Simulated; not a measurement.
# Ta2O5 (Pmmm): settings compared

One crystal, Ta2O5, is run at these levels: PBE+U, RPBE+D3(BJ), PBE; tasks: relaxation of cell and atoms, single point.

All numbers are computed with an electronic-structure code; they aren't measurements. Logs are shortened: lines on timing, memory, paths and dates and some standing lists are left out, and cuts for length are marked.

### 1 The crystal as given

The structure is orthorhombic, space group Pmmm (No. 47). Conventional cell: a = 3.677 Å, b = 3.897 Å, c = 6.217 Å, α = 90.00°, β = 90.00°, γ = 90.00°. Ta (site symmetry mmm) is surrounded by 6 O at 1.84 to 1.98 Å. Ta (site symmetry mmm) has 6 O at 1.95 to 2.16 Å as nearest neighbours. O (site symmetry mmm) is surrounded by 2 Ta at 1.95 Å. O (site symmetry mmm) is surrounded by 2 Ta at 1.84 Å. Around O (site symmetry mmm) lie 2 Ta at 1.95 Å. O (site symmetry mm2) has 3 Ta at 1.98 to 2.16 Å and 1 O at 2.25 Å as nearest neighbours.

### 2 Relaxation of cell and atoms, PBE+U

Contents of input.yaml:

```yaml
crystal:
  lattice:
    - [3.677, 0.0, 0.0]
    - [0.0, 3.897, 0.0]
    - [0.0, 0.0, 6.217]
  atoms:
    - { symbol: Ta, position: [0.0, 0.0, 0.0] }
    - { symbol: Ta, position: [0.5, 0.0, 0.5] }
    - { symbol: O, position: [0.0, 0.5, 0.0] }
    - { symbol: O, position: [0.5, 0.0, 0.0] }
    - { symbol: O, position: [0.5, 0.5, 0.5] }
    - { symbol: O, position: [0.0, 0.0, 0.681] }
    - { symbol: O, position: [0.0, 0.0, 0.319] }
hamiltonian:
  xc: pbe
  pseudopotentials: { kind: paw }
  hubbard: { sites: [{ species: Ta, l: d, u_eff: 6.2 }] }
kpoints:
  mp_grid: { grid: [7, 7, 5] }
scf:
  occupations: { method: fermi_dirac, width: 0.05 }
output:
  forces: true
  stress: true
  eigenvalues: true
  write_density: true
  write_potential: true
  elf: true
  volumetric_format: npy
relax:
  f_tol: 0.01
  max_steps: 40
  cell: { stress_tol: 0.05 }
```

Potentials or basis: built-in PAW.

Command:

```
$ dft run input.yaml --threads 4 --pin off --max-ram 11264MiB --backend cpu --events-out ev --progress --plain --runs-dir out
```

Output:

```text
Warning: RAYON_NUM_THREADS=4 ignored (pool sized by the plan → 4); use --threads N
Ta: projections on atomic orbitals take those of the free atom [Kr 4d10 4f14] 5s2 5p6 5d3 6s2, of charge +0.00 (hamiltonian.pseudopotentials.projection_atoms); the dataset's partial waves leave at most 6.0e-5 of an orbital's norm unspanned inside its sphere
O: projections on atomic orbitals take those of the free atom [He] 2s2 2p4, of charge +0.00 (hamiltonian.pseudopotentials.projection_atoms); the dataset's partial waves leave at most 1.9e-8 of an orbital's norm unspanned inside its sphere
Engine: dft, aarch64-unknown-linux-gnu
Pseudopotentials: kind: paw
Pseudopotential: Ta, paw, valence charge 13, recommended cutoff 420 eV (normal), Ta.paw
Pseudopotential: O, paw, valence charge 6, recommended cutoff 420 eV (normal), O.paw
Functional definition: PBE
  parameter kappa = 0.804
  parameter beta = 0.06672455060314922
  exchange = pbe_x(kappa = kappa, mu = beta*pi^2/3)
  correlation = pbe_c(beta = beta)
Crystal: 7 atoms, lattice volume = 89.085 Å³
Basis set: ecut = 420 eV, 1749 PW (Γ), exchange–correlation on 50×54×90 points (8 copies of the dense FFT grid, shifted against one another)
Bands: 35, of which v1, the nominal top of the filled ones, is band 28 counted from 1 (27 counted from 0)
Symmetry: 8 space group operations
Space group: Pmmm (ITA 47), of the structure as read, at distance tolerance 4.5e-5 Å
k-points: 48 of 245
Non-local potential: Ta, projectors of the file, l = 0: 3, l = 1: 2, l = 2: 2, l = 3: 1
Non-local potential: O, projectors of the file, l = 0: 2, l = 1: 2, l = 2: 1
PAW form: soft (Blöchl's): semilocal exchange-correlation on the pseudo side does not see the compensation charge
PAW one-centre angular grid: Ta, 590 points (default); XC on 64 Gauss nodes
PAW one-centre angular grid: O, 110 points (default); XC on 64 Gauss nodes
Initial density: superposition of atomic densities (chi_scale 0.1, normalization cell, long waves of neutral atoms under a Hubbard term (reshape's long-wave potential 0.03 eV rms, cloud 2.36 Å wide))
Initial wavefunctions: pseudopotential atomic-orbital guess
Functional: x = pbe(κ = 0.804, μ = 0.2195149727645171), c = pbe(β = 0.06672455060314922)
SCF iter   1: F=—  HF=-22696.915064 eV  |F-HF|=—  |Δ(HF+E_count)|=         —  Δρ=1.04e-1  dr2=1.03e1  ethr=3.10e-3  ⟨swp⟩=5.8  Hψ=6972  notcnv=0  defer=7
preconditioner: auto → Resta (q_TF=auto, 2.525 Å⁻¹)  ε∞=5.1  [insulator: Δε(μ)=3.773 eV  Ē_g=12.310 eV  σ=0.050 eV  W_gap=1.00  n_scr=20 (ndim 8)  ℏωp=24.9 eV  f_vac=0.013  D(μ)=0.00/eV (n_scr^D=0)  ε∞_Penn≈5.1]
SCF iter   2: F=—  HF=-22694.847231 eV  |F-HF|=—  |Δ(HF+E_count)|=    2.07e0  Δρ=4.62e-2  dr2=1.18e0  ethr=3.10e-3  ⟨swp⟩=3.0  Hψ=3473  notcnv=0  defer=84
SCF iter   3: F=—  HF=-22694.760013 eV  |F-HF|=—  |Δ(HF+E_count)|=   8.72e-2  Δρ=2.23e-2  dr2=3.86e-1  ethr=2.10e-3  ⟨swp⟩=2.2  Hψ=2200  notcnv=0  defer=86
SCF iter   4: F=—  HF=-22694.753617 eV  |F-HF|=—  |Δ(HF+E_count)|=   6.40e-3  Δρ=5.66e-3  dr2=2.91e-2  ethr=6.89e-4  ⟨swp⟩=3.2  Hψ=3010  notcnv=0  defer=89
SCF iter   5: F=—  HF=-22694.756130 eV  |F-HF|=—  |Δ(HF+E_count)|=   2.51e-3  Δρ=3.35e-3  dr2=7.77e-3  ethr=5.20e-5  ⟨swp⟩=2.5  Hψ=3003  notcnv=0  defer=76
SCF iter   6: F=—  HF=-22694.757065 eV  |F-HF|=—  |Δ(HF+E_count)|=   9.35e-4  Δρ=1.41e-3  dr2=1.59e-3  ethr=1.39e-5  ⟨swp⟩=2.0  Hψ=2211  notcnv=0  defer=75
SCF iter   7: F=—  HF=-22694.757511 eV  |F-HF|=—  |Δ(HF+E_count)|=   4.46e-4  Δρ=6.85e-4  dr2=3.68e-4  ethr=2.84e-6  ⟨swp⟩=2.0  Hψ=2511  notcnv=0  defer=73
SCF iter   8: F=—  HF=-22694.757520 eV  |F-HF|=—  |Δ(HF+E_count)|=   8.66e-6  Δρ=1.10e-4  dr2=1.23e-5  ethr=6.58e-7  ⟨swp⟩=2.1  Hψ=2519  notcnv=0  defer=70
SCF iter   9: F=—  HF=-22694.757536 eV  |F-HF|=—  |Δ(HF+E_count)|=   1.60e-5  Δρ=3.10e-5  dr2=9.43e-7  ethr=2.20e-8  ⟨swp⟩=2.0  Hψ=2568  notcnv=0  defer=70
SCF iter  10: F=—  HF=-22694.757537 eV  |F-HF|=—  |Δ(HF+E_count)|=   1.24e-6  Δρ=2.90e-5  dr2=5.91e-7  ethr=1.68e-9  ⟨swp⟩=2.0  Hψ=2462  notcnv=0  defer=70
SCF iter  11: F=-22694.757537 eV  HF=-22694.757537 eV  |F-HF|=8.57e-9  |Δ(HF+E_count)|=   6.93e-8  Δρ=7.15e-6  dr2=4.66e-8  ethr=1.79e-10  ⟨swp⟩=13.3  Hψ=12667  notcnv=0
SCF 1 converged in 11 iterations: F = -22694.757537 eV  dr2 = 4.66e-8
relax step   1: F+E_penalty+E_count = -22694.75753717 eV  Δ(F+E_penalty+E_count) = +0.000e0 eV  max|allowed force component| = 9.445e-1 eV/Å  Δτ_max = 0.0000 Å  P = +11.736 GPa  Ω = 89.085 Å³  (11 SCF iters, dr2 threshold 1.00e-7 eV, accepted)
Crystal: 7 atoms, lattice volume = 94.688 Å³
Basis set: ecut = 420 eV, 1841 PW (Γ), exchange–correlation on 50×54×90 points (8 copies of the dense FFT grid, shifted against one another)
Initial density: handed on by an earlier stage of this run
Initial wavefunctions: those handed on with the density
iter 1 solved again at ethr=2.60e-4 eV; its pass at ethr=3.10e-3 eV (dr2=1.46e-1 eV) is discarded
[... 84 lines left out ...]
SCF iter   2: F=—  HF=-22695.110751 eV  |F-HF|=—  |Δ(HF+E_count)|=   2.46e-4  Δρ=6.30e-5  dr2=1.74e-7  ethr=1.18e-9  ⟨swp⟩=2.0  Hψ=2607  notcnv=0
SCF iter   3: F=—  HF=-22695.110826 eV  |F-HF|=—  |Δ(HF+E_count)|=   7.45e-5  Δρ=2.24e-5  dr2=2.24e-8  ethr=3.10e-10  ⟨swp⟩=2.0  Hψ=2397  notcnv=0
SCF iter   4: F=—  HF=-22695.110836 eV  |F-HF|=—  |Δ(HF+E_count)|=   1.04e-5  Δρ=1.28e-6  dr2=1.72e-9  ethr=4.00e-11  ⟨swp⟩=2.0  Hψ=2637  notcnv=0
SCF iter   5: F=—  HF=-22695.110836 eV  |F-HF|=—  |Δ(HF+E_count)|=  5.82e-11  Δρ=7.64e-7  dr2=7.60e-10  ethr=3.07e-12  ⟨swp⟩=2.0  Hψ=2613  notcnv=0
SCF iter   6: F=—  HF=-22695.110836 eV  |F-HF|=—  |Δ(HF+E_count)|=  4.07e-10  Δρ=3.02e-7  dr2=1.03e-10  ethr=1.36e-12  ⟨swp⟩=2.0  Hψ=2523  notcnv=0
SCF iter   7: F=-22695.110836 eV  HF=-22695.110836 eV  |F-HF|=1.09e-11  |Δ(HF+E_count)|=  3.64e-11  Δρ=1.66e-7  dr2=2.16e-11  ethr=1.00e-12  ⟨swp⟩=6.6  Hψ=7597  notcnv=0
SCF 9 converged in 7 iterations: F = -22695.110836 eV  dr2 = 2.16e-11
relax step   9: F+E_penalty+E_count = -22695.11083622 eV  Δ(F+E_penalty+E_count) = -1.800e-3 eV  max|allowed force component| = 9.426e-5 eV/Å  Δτ_max = 0.0000 Å  P = +0.011 GPa  Ω = 94.968 Å³  stress off target by 3.48e-2 GPa  SCF on the basis re-selected at this cell (its energy is not comparable with the rows above)  (7 SCF iters)
basis re-selected at this cell: Δ(F+E_penalty+E_count) = -1.800e-3 eV, ΔP = +0.011 GPa vs the last step (what re-selecting the basis moved, of the pressure what is left beyond the Pulay correction that the steps carried, after the strain that the cell walked since its last selection, with what the two solves' SCF thresholds leave and, on support functions, any second-order correction that the steps lacked; it is no measure of the basis error at this ecutwfc). This SCF's stress stands 3.48e-2 GPa from its target on what of the cell is left free (relax.cell.stress_tol is 5.00e-2 GPa) and its largest allowed force component is 9.43e-5 eV/Å (relax.f_tol is 1.00e-2 eV/Å): within both
SCF converged after 7 iterations
Free energy (F): -22695.110836 eV
Harris-Foulkes:  -22695.110836 eV  (|F-HF|=1.09e-11)
Internal energy: -22695.110834 eV  (E = F + TS)
E sigma→0 (E₀):  -22695.110835 eV
Entropy (-TS):   -0.000002 eV (-0.000 meV/atom)
Fermi energy:    9.278332 eV
--- Per-component energies (eV) ---
  E_band       = -515.981185
  E_kinetic    = 1595.161874
  E_local      = -3854.670440  (includes V_loc(G=0)·N_el)
  E_nonlocal   = 265.153315
  E_hartree    = 1373.748402
  E_xc         = -801.442028
  E_vxc        = -872.674341  (∫ρ·V_xc dr)
  E_hubbard    = 11.361989  (on-site DFT+U / exact-exchange correction)
  E_vhub       = 7.043174  (the Hubbard potential's part of the band-sum identity)
  E_paw        = -17582.979638  (= ΣΔE_a)
  E_vpaw       = -403.504382  (= ΣTr[D̂ρ^β])
  E_aug_tail   = 0.012797  (compensation charges beyond the density's cutoff)
  E_ewald      = -3701.457105
  E_smearing   = -0.000002  (= −TS)
  E_closure    = 0.000000  (closes the sum)
  Σ components = -22695.110836   (vs F -22695.110836, Δ=0.00e0)
--- Forces (eV/Å), atoms counted from 1 ---
  atom   1  Ta    -0.00000000    -0.00000000     0.00000000
  atom   2  Ta     0.00000000     0.00000000     0.00000000
  atom   3  O     -0.00000000     0.00000000     0.00000000
  atom   4  O     -0.00000000     0.00000000     0.00000000
  atom   5  O      0.00000000     0.00000000     0.00000000
  atom   6  O     -0.00000000     0.00000000    -0.00009426
  atom   7  O      0.00000000    -0.00000000     0.00009426
  max |Σ_I F_I| component: 1.36e-20 eV/Å
--- Stress (GPa, compression-positive) ---
       -0.006096      -0.000000       0.000000
       -0.000000       0.004253       0.000000
        0.000000       0.000000       0.034834
  P = ⅓ Tr σ = 0.0110 GPa (0.110 kbar)
--- Band table (eV; the first three rows and the last of 48) ---
  k-point 0: bands = ["-62.8219", "-60.1438", "-29.3163", "-28.9754", "-28.8856", "-26.8094", "-26.7391", "-26.4969", "-10.4074", "-9.8972", "-9.4681", "-8.5339", "-8.1961", "2.2651", "3.1888", "4.7713", "4.8575", "4.9508", "5.7255", "5.8962", "5.9736", "6.2697", "6.6560", "6.6612", "7.0100", "7.6936", "7.7607", "8.0344", "9.8836", "10.2532", "10.5343", "11.8025", "11.8179", "12.7251", "12.9887"]
  k-point 1: bands = ["-62.8224", "-60.1445", "-29.3158", "-28.9754", "-28.8855", "-26.8094", "-26.7393", "-26.4969", "-10.3633", "-9.9075", "-9.4525", "-8.6288", "-8.1785", "2.5333", "3.2171", "4.7481", "4.8589", "4.9989", "5.6224", "5.7739", "6.1231", "6.2793", "6.6039", "6.6428", "6.6433", "7.5377", "7.7561", "8.0337", "10.0480", "10.2553", "10.5739", "11.8142", "11.9788", "12.6490", "13.4122"]
  k-point 2: bands = ["-62.8233", "-60.1455", "-29.3150", "-28.9754", "-28.8854", "-26.8094", "-26.7397", "-26.4969", "-10.2802", "-9.9332", "-9.4153", "-8.7858", "-8.1610", "3.1129", "3.2656", "4.7069", "4.8613", "5.0424", "5.4658", "5.6880", "5.8504", "6.2653", "6.3027", "6.5146", "6.6032", "7.4402", "7.7491", "8.0327", "10.2588", "10.3336", "10.6441", "11.8082", "12.3189", "12.5212", "13.9870"]
  k-point 47: bands = ["-62.8196", "-60.1430", "-29.2997", "-29.0552", "-28.9619", "-26.9886", "-26.7253", "-26.5811", "-9.1354", "-8.9285", "-8.8619", "-7.9408", "-7.0275", "1.2660", "1.8163", "2.4955", "3.2198", "3.3234", "3.7148", "4.0472", "4.4738", "4.6481", "5.1768", "5.6413", "5.7876", "6.5479", "7.7646", "8.7057", "10.9782", "11.8096", "12.3313", "12.9159", "14.5917", "14.8065", "15.9565"]
Occupation matrices written to <dir>
--- Relaxed structure (7 steps of the walk, 7 accepted, 2 SCFs on fresh bases) ---
  F+E_penalty+E_count = -22695.11083622 eV   max|allowed force component| = 9.426e-5 eV/Å   (the final SCF, on the basis selected at the relaxed cell)
  cell:  # Å, volume = 94.9684 Å³
    - [3.7066286668800568, 2.1455422242297778e-33, -3.567644134803226e-33]
    - [2.2739129855380593e-33, 3.892694680304384, -2.1111155200607385e-33]
    - [-7.707696497621494e-33, -3.367925375472828e-33, 6.5818733652372705]
  atoms:
    - { symbol: Ta, position: [-2.6251717625687702e-33, -4.636507688359277e-69, 3.487862867896093e-20] }
    - { symbol: Ta, position: [0.5, 0.0, 0.49999999999999994] }
    - { symbol: O, position: [-2.489930769864974e-33, 0.5, 3.487862867896093e-20] }
    - { symbol: O, position: [0.5, 3.017668433743718e-53, 3.487862867896105e-20] }
    - { symbol: O, position: [0.5, 0.5, 0.49999999999999994] }
    - { symbol: O, position: [1.9855537649430816e-33, -1.7105694144590052e-49, 0.6797385756802022] }
    - { symbol: O, position: [2.103403707147903e-33, -4.276423536147513e-50, 0.3202614243197976] }
```

Run time: 26 s. Hardware: 4 threads of Arm Neoverse V2, shared host; peak memory 0.57 GiB.

Results:

- Free energy: -22695.1108 eV
- Relaxed volume: 13.57 Å³/atom
- Relaxed cell: a = 3.707 Å, b = 3.893 Å, c = 6.582 Å, α = 90.00°, β = 90.00°, γ = 90.00°
- Space group after relaxing (to 0.05 Å): Pmmm (No. 47)
- Energy gained by relaxing: 50.5 meV/atom
- Ionic steps: 9
- Pressure after relaxing: 0.0 GPa
- Band gap on the k mesh: 1.10 eV, indirect (least direct gap 1.85 eV)

Step by step:
```csv
step,energy change (eV),largest force (eV/Å),volume (Å³)
1,0.0000,0.9445,89.09
2,-0.2945,0.6293,94.69
3,-0.3105,0.0845,94.55
4,-0.3131,0.0081,94.51
5,-0.3130,0.0004,94.54
6,-0.3517,0.0010,94.54
7,-0.3518,0.0028,94.90
8,-0.3515,0.0001,94.97
9,-0.3533,0.0001,94.97
```

Final structure:
```xyz
7
Lattice="3.7066 0.0000 0.0000 0.0000 3.8927 0.0000 0.0000 0.0000 6.5819" Properties=species:S:1:pos:R:3 pbc="T T T"
Ta    0.0000    0.0000    0.0000
Ta    1.8533    0.0000    3.2909
O     0.0000    1.9463    0.0000
O     1.8533    0.0000    0.0000
O     1.8533    1.9463    3.2909
O     0.0000    0.0000    4.4740
O     0.0000    0.0000    2.1079
```

Eigenvalues of the final occupation matrices:
| site | spin | trace | eigenvalues |
| --- | --- | --- | --- |
| site 1 | 1 | 1.32 | 0.19 0.21 0.26 0.31 0.36 |
| site 2 | 1 | 1.21 | 0.09 0.23 0.24 0.31 0.34 |

Caveat: odd divisions of the mesh miss points on the zone boundary, where band edges often lie, so the gap on the mesh can be too wide; the plane-wave basis is chosen anew once the cell has moved, so the energies of steps on either side of that aren't comparable; the pressure holds a Pulay correction of +0.6 GPa for the finite cutoff; spin-orbit coupling is left out, which moves the levels of the heavy elements. Zero-point motion and thermal expansion aren't in these numbers.

### 3 Relaxation of cell and atoms, RPBE+D3(BJ)

Changes to input.yaml since step 2:

```diff
@@ -14,5 +14,5 @@
 hamiltonian:
-  xc: pbe
+  xc: rpbe
   pseudopotentials: { kind: paw }
-  hubbard: { sites: [{ species: Ta, l: d, u_eff: 6.2 }] }
+  dispersion: d3bj
 kpoints:
```

Potentials or basis: built-in PAW.

Command:

```
$ dft run input.yaml --threads 4 --pin off --max-ram 11264MiB --backend cpu --events-out ev --progress --plain --runs-dir out
```

It took 19 s on 4 threads of Arm Neoverse V2, shared host; peak memory 0.48 GiB.

It converged, with:

```
Free energy                            : -22746.6848 eV
Relaxed volume                         : 12.76 Å³/atom
Relaxed cell                           : a = 3.664 Å, b = 3.854 Å, c = 6.326 Å, α = 90.00°, β = 90.00°, γ = 90.00°
Space group after relaxing (to 0.05 Å) : Pmmm (No. 47)
Energy gained by relaxing              : 9.7 meV/atom
Ionic steps                            : 8
Pressure after relaxing                : 0.0 GPa
Band gap on the k mesh                 : 0.54 eV, indirect (least direct gap 0.76 eV)
```

Step by step:
```tsv
step	energy change (eV)	largest force (eV/Å)	volume (Å³)
1	0.0000	0.8776	89.09
2	-0.0643	0.0630	88.99
3	-0.0659	0.0919	89.32
4	-0.0662	0.0152	89.32
5	-0.0662	0.0001	89.30
6	-0.0679	0.0002	89.30
7	-0.0678	0.0001	89.34
8	-0.0679	0.0001	89.34
```

Final structure:
```yaml
crystal:
  lattice:
    - [3.66382, 0.00000, 0.00000]
    - [0.00000, 3.85448, 0.00000]
    - [0.00000, 0.00000, 6.32610]
  atoms:
    - { symbol: Ta, position: [0.00000, 0.00000, 0.00000] }
    - { symbol: Ta, position: [0.50000, 0.00000, 0.50000] }
    - { symbol: O, position: [0.00000, 0.50000, 0.00000] }
    - { symbol: O, position: [0.50000, 0.00000, 0.00000] }
    - { symbol: O, position: [0.50000, 0.50000, 0.50000] }
    - { symbol: O, position: [0.00000, 0.00000, 0.67870] }
    - { symbol: O, position: [0.00000, 0.00000, 0.32130] }
```

Levels at points of the mesh, in eV from the valence-band top:
```
           k point  band 25  band 26  band 27  band 28  band 29  band 30  band 31  band 32
(0.00, 0.00, 0.00)    -1.51    -0.85    -0.72    -0.60     0.70     1.04     1.41     2.37
```

Caveat: odd divisions of the mesh miss points on the zone boundary, where band edges often lie, so the gap on the mesh can be too wide; the plane-wave basis is chosen anew once the cell has moved, so the energies of steps on either side of that aren't comparable; the pressure holds a Pulay correction of +0.6 GPa for the finite cutoff; spin-orbit coupling is left out, which moves the levels of the heavy elements; the PAW data sets come from PBE, with cores solved anew for the run's functional, which leaves a small shift of forces and pressure. A k mesh can miss the band edges.

### 4 Single point, PBE

Changes to input.yaml since step 3:

```diff
@@ -14,7 +14,6 @@
 hamiltonian:
-  xc: rpbe
+  xc: pbe
   pseudopotentials: { kind: paw }
-  dispersion: d3bj
 kpoints:
-  mp_grid: { grid: [7, 7, 5] }
+  mp_grid: { grid: [3, 3, 2] }
 scf:
@@ -25,9 +24 @@
   eigenvalues: true
-  write_density: true
-  write_potential: true
-  elf: true
-  volumetric_format: npy
-relax:
-  f_tol: 0.01
-  max_steps: 40
-  cell: { stress_tol: 0.05 }
```

Command:

```
$ dft run input.yaml --threads 4 --pin off --max-ram 11264MiB --backend cpu --events-out ev --progress --plain --runs-dir out
```

Run time: 0.56 s. Hardware: 4 threads of Arm Neoverse V2, shared host; peak memory 0.36 GiB.

The run converged. Its results:

```yaml
Free_energy: -22706.5282 eV
Pressure: 8.9 GPa
Largest_force: 0.842 eV/Å
Band_gap_on_the_k_mesh: 0.68 eV, indirect (least direct gap 0.92 eV)
```

Forces in eV/Å, atoms in the order of the input:
```
Ta   0.000  0.000  0.000
Ta   0.000  0.000  0.000
O    0.000  0.000  0.000
O    0.000  0.000  0.000
O    0.000  0.000  0.000
O    0.000  0.000 -0.842
O    0.000  0.000  0.842
```

Stress tensor (GPa, compression positive):
```
 9.62  0.00  0.00
 0.00 -0.42  0.00
 0.00  0.00 17.45
```

Levels at points of the mesh, in eV from the valence-band top:
```tsv
k point	band 24	band 25	band 26	band 27	band 28	band 29	band 30	band 31	band 32	band 33
(0.00, 0.00, 0.00)	-1.56	-1.21	-0.52	-0.43	-0.24	0.68	1.10	1.46	2.53	2.75
(0.00, 0.00, -0.50)	-1.96	-1.67	-0.86	-0.46	-0.24	1.12	1.58	1.75	2.72	3.34
```

Caveat: the k mesh is coarse (spacing up to 0.57 Å⁻¹), so the values aren't converged; odd divisions of the mesh miss points on the zone boundary, where band edges often lie, so the gap on the mesh can be too wide; the pressure holds a Pulay correction of +0.7 GPa for the finite cutoff; spin-orbit coupling is left out, which moves the levels of the heavy elements. A k mesh can miss the band edges.

### 5 The runs side by side

```csv
task,level,U,cell,k mesh,hubbard projectors,double counting,mesh quality,gap on the mesh (eV),pressure (GPa),relaxed volume (Å³/atom)
relaxation of cell and atoms,PBE+U,Ta d U = 6.2 eV,relaxed,7 × 7 × 5,ortho-atomic (the default),fll (the default),not flagged,1.10,0.0,13.57
relaxation of cell and atoms,RPBE+D3(BJ),-,relaxed,7 × 7 × 5,-,-,not flagged,0.54,0.0,12.76
single point,PBE,-,as given,3 × 3 × 2,-,-,coarse,0.68,8.9,-
```

Alike in all rows: potentials or basis built-in PAW; no spin polarisation; cutoff (eV) 420; smearing fermi-dirac 0.05 eV.

Caveats: some runs use coarse meshes; odd divisions of the mesh miss points on the zone boundary, where band edges often lie, so the gap on the mesh can be too wide; spin-orbit coupling is left out, which moves the levels of the heavy elements; the plane-wave basis is chosen anew once the cell has moved, so the energies of steps on either side of that aren't comparable (some runs); the PAW data sets come from PBE, with cores solved anew for the run's functional, which leaves a small shift of forces and pressure (some runs).

Absolute energies hang on the potentials; compare differences alone.
